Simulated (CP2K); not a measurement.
# AgPd (R-3m) in CP2K: a series of runs

One crystal, AgPd, is run at these levels: PBEsol+D4, PBEsol+rVV10, PBEsol+D3(BJ)+ATM; tasks: single point.

Program: CP2K 2026.2. These are calculated values, not measurements. Logs are shortened: lines on timing, memory, paths and dates and some standing lists are left out, and cuts for length are marked.

## 1. The crystal as given

It takes space group R-3m (No. 166, trigonal). The conventional cell has a = 2.824 Å, b = 2.824 Å, c = 13.903 Å, α = 90.00°, β = 90.00°, γ = 120.00°. Ag (site symmetry -3m) is surrounded by 6 Ag at 2.82 Å and 6 Pd at 2.83 Å. Pd (site symmetry -3m) is surrounded by 6 Pd at 2.82 Å and 6 Ag at 2.83 Å.

The cell comes from a database or a generator and needn't be the stable form of this composition.

## 2. Single point, PBEsol+D4

The input, agpd_scf.inp:

```
&GLOBAL
  PROJECT agpd_scf
  RUN_TYPE ENERGY_FORCE
  PRINT_LEVEL LOW
&END GLOBAL
&FORCE_EVAL
  METHOD QS
  STRESS_TENSOR ANALYTICAL
  &DFT
    BASIS_SET_FILE_NAME BASIS_MOLOPT_UZH
    POTENTIAL_FILE_NAME POTENTIAL_UZH
    &MGRID
      CUTOFF 500
      REL_CUTOFF 60
      NGRIDS 5
    &END MGRID
    &QS
      METHOD GPW
      EPS_DEFAULT 1.0E-9
    &END QS
    &KPOINTS
      SCHEME MONKHORST-PACK 11 11 11
      GAMMA_CENTERED T
      SYMMETRY T
      SYMMETRY_BACKEND SPGLIB
    &END KPOINTS
    &SCF
      SCF_GUESS ATOMIC
      EPS_SCF 1.0E-6
      MAX_SCF 100
      ADDED_MOS 16
      CHOLESKY OFF
      EPS_EIGVAL 1.0E-7
      &DIAGONALIZATION ON
        ALGORITHM STANDARD
      &END DIAGONALIZATION
      &MIXING ON
        METHOD BROYDEN_MIXING
        ALPHA 0.4
        BETA 1.5
        NBUFFER 8
      &END MIXING
      &SMEAR ON
        METHOD FERMI_DIRAC
        ELECTRONIC_TEMPERATURE [K] 580.226
      &END SMEAR
    &END SCF
    &XC
      &XC_FUNCTIONAL
        &GGA_X_PBE_SOL
        &END GGA_X_PBE_SOL
        &GGA_C_PBE_SOL
        &END GGA_C_PBE_SOL
      &END XC_FUNCTIONAL
      &VDW_POTENTIAL
        POTENTIAL_TYPE PAIR_POTENTIAL
        &PAIR_POTENTIAL
          TYPE DFTD4
          REFERENCE_FUNCTIONAL PBEsol
          D4_CUTOFF 20
        &END PAIR_POTENTIAL
      &END VDW_POTENTIAL
    &END XC
    &PRINT
      &KPOINTS ON
      &END KPOINTS
      &MULLIKEN ON
      &END MULLIKEN
      &MO ON
        ENERGIES T
        OCCUPATION_NUMBERS T
        &EACH
          QS_SCF 0
        &END EACH
        ADD_LAST NUMERIC
      &END MO
      &LOWDIN ON
      &END LOWDIN
      &HIRSHFELD ON
        SHAPE_FUNCTION DENSITY
      &END HIRSHFELD
    &END PRINT
  &END DFT
  &SUBSYS
    &CELL
      A 4.9127751210 0.0000000000 0.0000000000
      B 4.1011839258 2.7047457915 0.0000000000
      C 4.1011839258 1.2306090926 2.4085786385
      PERIODIC XYZ
    &END CELL
    &COORD
      Ag  0.0000000000 0.0000000000 0.0000000000
      Pd  6.5575714863 1.9676774421 1.2042893192
    &END COORD
    &KIND Ag
      BASIS_SET TZVP-MOLOPT-PBE-GTH-q11
      POTENTIAL GTH-PBE-q11
    &END KIND
    &KIND Pd
      BASIS_SET TZVP-MOLOPT-PBE-GTH-q18
      POTENTIAL GTH-PBE-q18
    &END KIND
    &PRINT
      &ATOMIC_COORDINATES ON
      &END ATOMIC_COORDINATES
      &CELL ON
      &END CELL
      &SYMMETRY ON
      &END SYMMETRY
    &END PRINT
  &END SUBSYS
  &PRINT
    &FORCES ON
    &END FORCES
    &STRESS_TENSOR ON
    &END STRESS_TENSOR
  &END PRINT
&END FORCE_EVAL
```

Potentials or basis: POTENTIAL_UZH Ag GTH-PBE-q11, Pd GTH-PBE-q18; TZVP-MOLOPT-PBE-GTH basis.

The run is started by

```sh
> OMP_NUM_THREADS=1 cp2k.psmp -i agpd_scf.inp -o agpd_scf.out
```

agpd_scf.out:

```text

 CP2K| version string:                                       CP2K version 2026.2
 CP2K| Input file name                                              agpd_scf.inp

 GLOBAL| Force Environment number                                              1
 GLOBAL| Basis set file name                                    BASIS_MOLOPT_UZH
 GLOBAL| Potential file name                                       POTENTIAL_UZH
 GLOBAL| MM Potential file name                                     MM_POTENTIAL
 GLOBAL| Coordinate file name                                      __STD_INPUT__
 GLOBAL| Method name                                                        CP2K
 GLOBAL| Project name                                                   agpd_scf
 GLOBAL| Run type                                                   ENERGY_FORCE
 GLOBAL| FFT library                                                       FFTW3
[... 8 lines left out ...]
 GLOBAL| CPU model name                                                  UNKNOWN

 CELL| Volume [angstrom^3]:                                            32.004730
 CELL| Vector a [angstrom]:       4.913     0.000     0.000   |a| =     4.912775
 CELL| Vector b [angstrom]:       4.101     2.705     0.000   |b| =     4.912775
 CELL| Vector c [angstrom]:       4.101     1.231     2.409   |c| =     4.912775
 CELL| Angle (b,c), alpha [degree]:                                    33.404997
 CELL| Angle (a,c), beta  [degree]:                                    33.404997
 CELL| Angle (a,b), gamma [degree]:                                    33.404997
 CELL| Numerically orthorhombic:                                              NO
 CELL| Periodicity                                                           XYZ

 CELL_REF| Volume [angstrom^3]:                                        32.004730
 CELL_REF| Vector a [angstrom     4.913     0.000     0.000   |a| =     4.912775
 CELL_REF| Vector b [angstrom     4.101     2.705     0.000   |b| =     4.912775
 CELL_REF| Vector c [angstrom     4.101     1.231     2.409   |c| =     4.912775
 CELL_REF| Angle (b,c), alpha [degree]:                                33.404997
 CELL_REF| Angle (a,c), beta  [degree]:                                33.404997
 CELL_REF| Angle (a,b), gamma [degree]:                                33.404997
 CELL_REF| Numerically orthorhombic:                                          NO
 CELL_REF| Periodicity                                                       XYZ
[... 12 lines left out ...]
                             - Atoms:                                          2
                             - Shell sets:                                     2
                             - Shells:                                        21
                             - Primitive Cartesian functions:                 12
                             - Cartesian basis functions:                     81
                             - Spherical basis functions:                     69

  Maximum angular momentum of- Orbital basis functions:                        3
                             - Local part of the GTH pseudopotential:          2
                             - Non-local part of the GTH pseudopotential:      4

 MODULE QUICKSTEP: ATOMIC COORDINATES IN ANGSTROM

   Atom Kind Element         X             Y             Z       Z(eff)     Mass
      1    1 Ag   47      0.000000      0.000000      0.000000  11.0000 107.8682
      2    2 Pd   46      6.557571      1.967677      1.204289  18.0000 106.4200

 Crystal Symmetry Information
       International Symbol:                                                R-3m
       Point Group Symbol:                                                   -3m
       Schoenflies Symbol:                                                 D3d^5
       Number of Symmetry Operations:                                         12

 SCF PARAMETERS         Density guess:                                    ATOMIC
[... 9 lines left out ...]
                        --------------------------------------------------------
                        level_shift [a.u.]:                             0.000000
                        added MOs                                        16    0
                        --------------------------------------------------------
                        Mixing method:                            BROYDEN_MIXING
[... 11 lines left out ...]
 *******************************************************************************
 BRILLOUIN| K-point scheme                                        Monkhorst-Pack
 BRILLOUIN| K-Point grid                                            11   11   11
 BRILLOUIN| Gamma-centered k-point mesh                                     ON
 BRILLOUIN| K-point symmetry accuracy                               0.100000E-05
 BRILLOUIN| K-Point point group symmetrization                                ON
 BRILLOUIN| Symmetry backend                                             SPGLIB
 BRILLOUIN| Symmetry reduction method                                    SPGLIB
 BRILLOUIN| Wavefunction type                                            COMPLEX
 BRILLOUIN| List of Kpoints [2 Pi/Bohr]                                      146
 BRILLOUIN| Number           Weight            X              Y              Z
 BRILLOUIN|     1           0.00150       -0.45455       -0.45455       -0.45455
 BRILLOUIN|     2           0.00451       -0.45455       -0.45455       -0.36364
 BRILLOUIN|     3           0.00451       -0.45455       -0.45455       -0.27273
 BRILLOUIN|     4           0.00451       -0.45455       -0.45455       -0.18182
 BRILLOUIN|     5           0.00451       -0.45455       -0.45455       -0.09091
 BRILLOUIN|     6           0.00451       -0.45455       -0.45455        0.00000
[... 32 lines left out ...]
 BRILLOUIN|    39           0.00451       -0.45455       -0.09091       -0.09091
 BRILLOUIN|    40           0.00902       -0.45455       -0.09091        0.00000
 [... further k-points ...]
 *******************************************************************************

 Extrapolation method: initial_guess

 Number of electrons:                                                         29
 Number of occupied orbitals:                                                 15
 Number of molecular orbitals:                                                31

 Number of orbital functions:                                                 69
 Number of independent orbital functions:                                     69

 SCF WAVEFUNCTION OPTIMIZATION

  Step     Update method      Time    Convergence         Total energy    Change
  ------------------------------------------------------------------------------
     1 NoMix/Diag. 0.40E+00   16.1     0.54489651      -163.7683664094 -1.64E+02
     2 Broy./Diag. 0.40E+00   15.2     0.21653141      -167.7929378032 -4.02E+00
     3 Broy./Diag. 0.40E+00   15.1     0.05849481      -164.8119715556  2.98E+00
     4 Broy./Diag. 0.40E+00   15.2     0.02248147      -163.7596281113  1.05E+00
     5 Broy./Diag. 0.40E+00   15.2     0.00944910      -163.5992387651  1.60E-01
     6 Broy./Diag. 0.40E+00   15.1     0.00266124      -163.6098135671 -1.06E-02
     7 Broy./Diag. 0.40E+00   15.2     0.00050851      -163.6106244283 -8.11E-04
     8 Broy./Diag. 0.40E+00   15.2     0.00011570      -163.6079619917  2.66E-03
     9 Broy./Diag. 0.40E+00   15.2     0.00006093      -163.6074748164  4.87E-04
    10 Broy./Diag. 0.40E+00   15.2     0.00000377      -163.6076526730 -1.78E-04
    11 Broy./Diag. 0.40E+00   15.2     0.00000627      -163.6076457281  6.94E-06
    12 Broy./Diag. 0.40E+00   15.2     0.00000200      -163.6076431185  2.61E-06
    13 Broy./Diag. 0.40E+00   15.2     0.00000326      -163.6076406857  2.43E-06
    14 Broy./Diag. 0.40E+00   15.2     0.00000046      -163.6076398730  8.13E-07

  *** SCF run converged in    14 steps ***

  Electronic density on regular grids:        -28.9999999834        0.0000000166
  Core density on regular grids:               28.9999999784       -0.0000000216
  Total charge density on r-space grids:       -0.0000000050
  Total charge density g-space grids:          -0.0000000050

  Overlap energy of the core charge distribution:               0.00000000300376
  Self energy of the core charge distribution:               -280.76798874884184
  Core Hamiltonian energy:                                     73.01229848111309
  Hartree energy:                                              62.37978870454497
  Exchange-correlation energy:                                -18.20890954302405
  Dispersion energy:                                           -0.02257076094109
  Electronic entropic energy:                                  -0.00025800965626
  Fermi energy:                                                 0.38511819663198

  Total energy:                                              -163.60763987304119
  Total energy (extrapolated to T->0):                       -163.60751086821307

 MO| EIGENVALUES AND OCCUPATION NUMBERS FOR K POINT 1
 MO|
 MO|  Index      Eigenvalue [a.u.]        Eigenvalue [eV]             Occupation
 MO|      1              -2.683340             -73.017391               2.000000
 MO|      2              -1.426477             -38.816405               2.000000
 MO|      3              -1.425613             -38.792912               2.000000
 MO|      4              -1.425613             -38.792910               2.000000
 MO|      5               0.158309               4.307816               2.000000
 MO|      6               0.192267               5.231852               2.000000
[... 23 lines left out ...]
 MO|     30               1.453091              39.540609               0.000000
 MO|     31               1.630099              44.357246               0.000000
 MO| Sum:                                                              31.999999
 MO| E(Fermi):            0.385118 a.u.         10.479599 eV
[... 450 lines left out ...]
 MO|      3              -1.426823             -38.825823               2.000000
 MO|      4              -1.425911             -38.801009               2.000000
 MO|      5               0.186566               5.076708               2.000000
 MO|      6               0.202056               5.498236               2.000000
[... 23 lines left out ...]
 MO|     30               1.595648              43.419795               0.000000
 MO|     31               1.652526              44.967517               0.000000
 MO| Sum:                                                              30.000000
 MO| E(Fermi):            0.385118 a.u.         10.479599 eV

 [... the levels of further k-points ...]

 !-----------------------------------------------------------------------------!
                     Mulliken Population Analysis

 #  Atom  Element  Kind  Atomic population                           Net charge
       1     Ag       1         10.879186                              0.120814
       2     Pd       2         18.120814                             -0.120814
 # Total charge                             29.000000                  0.000000

 !-----------------------------------------------------------------------------!

 !-----------------------------------------------------------------------------!
                           Hirshfeld Charges

  #Atom  Element  Kind  Ref Charge     Population                    Net charge
      1       Ag     1      11.000         11.080                        -0.080
      2       Pd     2      18.000         17.920                         0.080

  Total Charge                                                           -0.000
 !-----------------------------------------------------------------------------!

 LOWDIN POPULATION ANALYSIS

 #  Atom  Element  Kind  Atomic population                           Net charge
       1     Ag       1         11.145500                             -0.145500
       2     Pd       2         17.854500                              0.145500
 # Total charge                             29.000000                  0.000000

 ENERGY| Total FORCE_EVAL ( QS ) energy [hartree]           -163.607639587268181

 FORCES| Atomic forces [hartree/bohr]
 FORCES|   Atom     x               y               z               |f|
 FORCES|      1 -1.77375752E-13 -2.77629186E-12  2.59331457E-12   3.80322746E-12
 FORCES|      2  4.12948327E-13 -2.55919180E-11  2.57916971E-11   3.63363239E-11
 FORCES| Sum     2.35572575E-13 -2.83682099E-11  2.83850116E-11
 FORCES| Total atomic force                                       4.01312810E-11

 STRESS| Analytical stress tensor [bar]
 STRESS|                        x                   y                   z
 STRESS|      x       -6.47988927374E+04   7.77071723824E+02   4.74908313776E+02
 STRESS|      y        7.77071723824E+02  -6.71553832340E+04   1.41681193746E+02
 STRESS|      z        4.74908313776E+02   1.41681193746E+02  -6.72997010366E+04
 STRESS| 1/3 Trace                                            -6.64179923360E+04
 STRESS| Determinant                                          -2.92803817511E+14

 STRESS| Eigenvectors and eigenvalues of the analytical stress tensor [bar]
 STRESS|                        1                   2                   3
 STRESS| Eigenvalues  -6.73888461223E+04  -6.73864752286E+04  -6.44786556571E+04
 STRESS|      x          -0.327160609102     -0.054847889347      0.943375664773
 STRESS|      y           0.880044617209     -0.381336328475      0.283026635332
 STRESS|      z           0.344219998800      0.922807842197      0.173026815282
```

Wall time 4.1 min (1 thread of Arm Neoverse V1, shared host); peak memory 0.6 GiB.

What came out:

| Quantity | Value |
| --- | --- |
| Free energy | -4451.9903 eV |
| Pressure | -6.6 GPa |
| Band gap on the k mesh | none (metal or under the smearing width) |
| Mulliken charges | Ag +0.12; Pd -0.12 e |
| Hirshfeld charges | Ag -0.08; Pd +0.08 e |

Levels at points of the mesh, in eV from the Fermi level:
```tsv
k point	band 11	band 12	band 13	band 14	band 15	band 16	band 17	band 18	band 19	band 20
(0.00, 0.00, 0.00)	-3.16	-1.86	-1.86	-0.44	-0.44	0.44	5.69	18.12	18.81	20.08
```

Caveat: Mulliken charges move with the basis; the potentials were made for another functional, which shifts forces and pressure; the basis of atomic orbitals isn't converged, which shifts pressures, moduli and gaps; pairwise dispersion overbinds metals, which lowers pressure and volume.

## 3. Single point, PBEsol+rVV10

agpd_scf.inp: that of step 2 with these lines changed.

```diff
@@ -55,8 +55,9 @@
       &VDW_POTENTIAL
-        POTENTIAL_TYPE PAIR_POTENTIAL
-        &PAIR_POTENTIAL
-          TYPE DFTD4
-          REFERENCE_FUNCTIONAL PBEsol
-          D4_CUTOFF 20
-        &END PAIR_POTENTIAL
+        POTENTIAL_TYPE NON_LOCAL
+        &NON_LOCAL
+          TYPE RVV10
+          PARAMETERS 20.0 0.0093
+          KERNEL_FILE_NAME rVV10_kernel_table.dat
+          CUTOFF 150
+        &END NON_LOCAL
       &END VDW_POTENTIAL
```

Potentials or basis: POTENTIAL_UZH Ag GTH-PBE-q11, Pd GTH-PBE-q18; TZVP-MOLOPT-PBE-GTH basis.

The run is started by

```sh
> OMP_NUM_THREADS=1 cp2k.psmp -i agpd_scf.inp -o agpd_scf.out
```

It took 4.2 min on 1 thread of Arm Neoverse V1, shared host; peak memory 0.64 GiB.

The run converged. Its results:

```yaml
Free_energy: -4451.0739 eV
Pressure: -4.6 GPa
Band_gap_on_the_k_mesh: none (metal or under the smearing width)
Mulliken_charges: Ag +0.12; Pd -0.12 e
Hirshfeld_charges: Ag -0.08; Pd +0.08 e
```

Stress tensor (GPa, compression positive):
```
-4.46  0.08  0.05
 0.08 -4.72  0.02
 0.05  0.02 -4.74
```

Levels at points of the mesh, in eV from the Fermi level:
```csv
k point,band 11,band 12,band 13,band 14,band 15,band 16,band 17,band 18,band 19,band 20
"(0.00, 0.00, 0.00)",-3.16,-1.86,-1.86,-0.44,-0.44,0.43,5.69,18.11,18.81,20.07
```

Caveat: Mulliken charges move with the basis; the potentials were made for another functional, which shifts forces and pressure; the basis of atomic orbitals isn't converged, which shifts pressures, moduli and gaps; pairwise dispersion overbinds metals, which lowers pressure and volume.

(Continued in part 2 of 2.)
